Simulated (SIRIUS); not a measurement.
# SnS2 (Berndtite-2T) under changes of volume

One of the cells (22.880 Å³/atom); the others are scaled copies at fixed shape and fractional positions:

```
Sn S
1.0
     3.66310    0.00000    0.00000
    -1.83155    3.17234    0.00000
     0.00000    0.00000    5.90686
Sn S
1 2
Direct
  0.00000 0.00000 0.00000
  0.66667 0.33333 0.75000
  0.33333 0.66667 0.25000
```

- Program: SIRIUS 7.12.0
- Functional: PBEsol
- Potentials or basis: all-electron FP-LAPW
- Cutoff: 170 eV
- Basis: apw+lo standard
- k mesh: 8 × 8 × 5
- Occupations: fermi-dirac, width 0.05 eV
- Spin: no spin polarisation

| volume (Å³/atom) | energy over the lowest point (meV/atom) | gap on the mesh (eV) |
| --- | --- | --- |
| 21.086 | 34.56 | 1.51 |
| 21.535 | 17.47 | 1.46 |
| 21.983 | ? | ? |
| 22.880 | 0.00 | 1.33 |
| 23.329 | 3.44 | 1.29 |
| 23.778 | 10.75 | 1.25 |

**Question.** What does the run at 21.983 Å³/atom give?

**Answer.** Energy over the lowest point 6.47 meV/atom; gap on the mesh 1.42 eV.

Worked out: A Birch-Murnaghan fit of order 3 (a polynomial in V^(-2/3)) to the other rows has its minimum at 22.74 Å³/atom with B0 = V·E''(V) = 80 GPa and B' = 4.8 at fixed shape and positions, which overstates the stiffness. It gives 6.46 meV/atom at 21.983 Å³/atom, against the run's 6.47. A straight line through the other rows of the gap, of slope -2.16 eV per unit of ln V, gives 1.42 eV, against the run's 1.42.

Energies are extrapolated to zero smearing.

Caveats: spin-orbit coupling is left out, which moves the levels of the heavy elements; an odd mesh through Γ misses points on the zone boundary, where band edges often lie; this functional lacks dispersion, which binds the layers, so the pressure and a relaxed spacing across them are unreliable.

Cost: 6 timed runs behind this (PBEsol equation of state; inputs of 3 atoms) took 92 s to 1.8 min of wall time each (median 1.7 min), on one thread of Arm Neoverse V2. The hosts were shared with other jobs.
